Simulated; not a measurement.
Input and command of a calculation (plane waves; scalar-relativistic PAW potentials unless the input names others):

```yaml
crystal:
  lattice:
    - [2.8048707406, 0.0, 0.0]
    - [-1.4024353703, 2.4290684489, 0.0]
    - [0.0, 0.0, 40.273250314]
  atoms:
    - { symbol: O, position: [0.9973932847, 0.9947865694, 0.415602642] }
    - { symbol: Ni, position: [0.3307216608, 0.6614433217, 0.4394226735] }
    - { symbol: O, position: [0.664047323, 0.3280946459, 0.4632135382] }
    - { symbol: O, position: [0.669273382, 0.338546764, 0.5367866123] }
    - { symbol: Ni, position: [0.3359391292, 0.6718782585, 0.5605773092] }
    - { symbol: O, position: [0.0026075211, 0.0052150421, 0.5843972247] }
  periodic: [true, true, false]
basis:
  ecutwfc: 420
kpoints:
  mp_grid: { grid: [0, 12, 1] }
hamiltonian:
  xc: pbe
  dispersion: d3bj
  hubbard: { sites: [{ species: Ni, l: d, u_eff: 6.2 }] }
scf:
  occupations: { method: gaussian, width: 0.02 }
  max_iter: 80
output:
  forces: true
  eigenvalues: true
  stress: true
```

```bash
dft run input.yaml --threads 4 --pin off --max-ram 10240MiB --backend cpu --events-out ev --progress --plain --runs-dir out
```

**Question.** What is wrong with this input?

**Answer.** The program refuses it, because of a mesh with a zero (kpoints.mp_grid.grid: [12, 12, 1] → [0, 12, 1]). With the sound run's settings it is accepted.

Abridged log:
```
Error: invalid value for `kpoints.mp_grid.grid`: each dimension must be in 1..=255
```